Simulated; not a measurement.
# Convergence of CrN

```
CELL_PARAMETERS angstrom
0.00000 2.07200 2.07200
2.07200 0.00000 2.07200
2.07200 2.07200 0.00000
ATOMIC_POSITIONS crystal
Cr 0.00000 0.00000 0.00000
N 0.50000 0.50000 0.50000
```

Atom numbers follow the list: Cr1, N2.

The cell is COD entry 1010974, as deposited and not checked against the literature; nothing was relaxed.

The magnetic state is the one reached from the start moments; no search over orders was made, so it needn't be the ground state.

The calculation used DFT, PBE, PAW with the program's default frozen-core files, scalar-relativistic.

Settings: a Γ-centred 14×14×14 k mesh, Fermi–Dirac smearing of 0.05 eV, cutoff 420 eV, spin-polarised from start moments Cr1 3 μB. One setting is then changed at a time.

```csv
k mesh,free energy less the base's (meV/atom),P (GPa),moment (μB)
14×14×14 (base),0.0,-0.15,2.436
4×4×4,?,4.57,2.716
7×7×7,-5.2,-0.91,?
10×10×10,1.4,-0.05,2.432
20×20×20,-0.5,0.44,2.467
```

Problem. Fill in "moment (μB)" for the row "7×7×7".

Solution. 2.398.

Problem. Fill in "free energy less the base's (meV/atom)" for the row "4×4×4".

Solution. -17.6.

Cost: 5 timed runs behind this (inputs of 2 atoms) needed 3.1 to 32 s of wall time each (median 4.9 s), on one thread (processor not recorded). The program was a development build.
